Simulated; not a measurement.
Does relaxation matter for the field gradients of BI3?

Start: a COD entry.

```cif
data_BI3
_symmetry_space_group_name_H-M 'P6_3/m'
_symmetry_Int_Tables_number 176
_cell_length_a 6.9909
_cell_length_b 6.9909
_cell_length_c 7.3642
_cell_angle_alpha 90.000
_cell_angle_beta 90.000
_cell_angle_gamma 120.000
loop_
_atom_site_label
_atom_site_type_symbol
_atom_site_symmetry_multiplicity
_atom_site_Wyckoff_symbol
_atom_site_fract_x
_atom_site_fract_y
_atom_site_fract_z
B B 2 c 0.3333 0.6667 0.2500
I I 6 h 0.0393 0.3570 0.2500
```

One atom of each set is listed.

The numbers come from a DFT calculation (PBE, plane waves and PAW, scalar-relativistic, 420 eV cutoff, Γ-centred 5×5×4 k-points, Fermi–Dirac smearing 0.02 eV).

The largest force at the start is 0.19 eV/Å. Relaxing the ions at fixed cell moves them by 0.026 Å at most (atom 8, I) and 0.022 Å rms. End positions:

B (0.3333, 0.6667, 0.2500)
I (0.0398, 0.3536, 0.2500)

| site | moved (Å) | first shell before | first shell after | V_zz before (10²¹ V/m²) | η before |
| --- | --- | --- | --- | --- | --- |
| B | 0.000 | 3 I at 2.11 Å | 3 I at 2.12 Å | 2.00 | 0.00 |
| I | 0.026 | 1 B at 2.11 Å | 1 B at 2.12 Å | 69.3 | 0.51 |

**Question.** How do the gradients change?

**Answer.** 

```tsv
site	V_zz after	η after	change of V_zz
B	2.00	0.00	0.00
I	70.4	0.49	+1.09
```

The largest change of V_zz is on I, from 69.3 to 70.4. In per cent, |V_zz| changes by 0 on B, +2 on I (all sites that start above 0.5).

Without spin–orbit coupling the gradients at and beside I can be off by some per cent, at some sites by more.

Time and hardware: of two timed runs behind this (inputs of 8 atoms), the shorter needed 8.7 s of wall time and the longer 17 s, on 4 threads of Intel Xeon Platinum 8488C (Sapphire Rapids). Launch command: `dft run input.yaml --threads 4 --pin off --max-ram 8192MiB --backend cpu --events-out ev --progress --plain --runs-dir out`. The hosts were shared, and the program was a development build.
